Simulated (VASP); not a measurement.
Runs of VASP 6.6.1 on BaZn. It takes space group Pm-3m (No. 221, cubic). The conventional cell has a = 4.079 Å, b = 4.079 Å, c = 4.079 Å, α = 90.00°, β = 90.00°, γ = 90.00°. Around Ba (site symmetry m-3m) lie 8 Zn at 3.53 Å. Around Zn (site symmetry m-3m) lie 8 Ba at 3.53 Å. The cell comes from a database or a generator and needn't be the stable form of this composition.

```tsv
task	level	cell	cutoff (eV)	gap on the mesh (eV)	pressure (GPa)	relaxed volume (Å³/atom)
relaxation of cell and atoms	PBEsol+D3(BJ)	relaxed	600	none	0.0	30.30
single point	PBEsol+D3(BJ)	Pm-3m, 29.72 Å³/atom	520	none	(a)	-
relaxation of cell and atoms	BLYP+D3(BJ)	relaxed	600	none	0.0	33.14
single point	BLYP+D3(BJ)	Pm-3m, 32.55 Å³/atom	520	none	0.4	-
```

Alike in all rows: potentials or basis VASP PAW PBE potentials, release 64 (Ba_sv, Zn); no spin polarisation; k mesh 7 × 7 × 7, shifted; smearing fermi-dirac 0.1 eV.

**Question.** Fill in the values left out.

**Answer.** (a) 0.5.

Caveats: the PAW data sets were made with another functional, which shifts forces and pressure a little; pairwise dispersion overbinds metals, which lowers pressure and volume.

A k mesh can miss the band edges, and the runs leave out spin-orbit coupling on Ba.

A gap of «none» marks a metal or a gap under the smearing width.

Wall-clock times with 2 atoms in the input: PBEsol+D3(BJ) single point, 10 s; BLYP+D3(BJ) single point, 17 s; PBEsol+D3(BJ) cell relaxation, 37 s; BLYP+D3(BJ) cell relaxation, 67 s. They ran on one MPI rank of Intel Xeon 6975P-C (Granite Rapids). Launch command: `mpirun -np 1 vasp_std > vasp.out`. This isn't a like-for-like benchmark. The hosts were shared with other jobs.
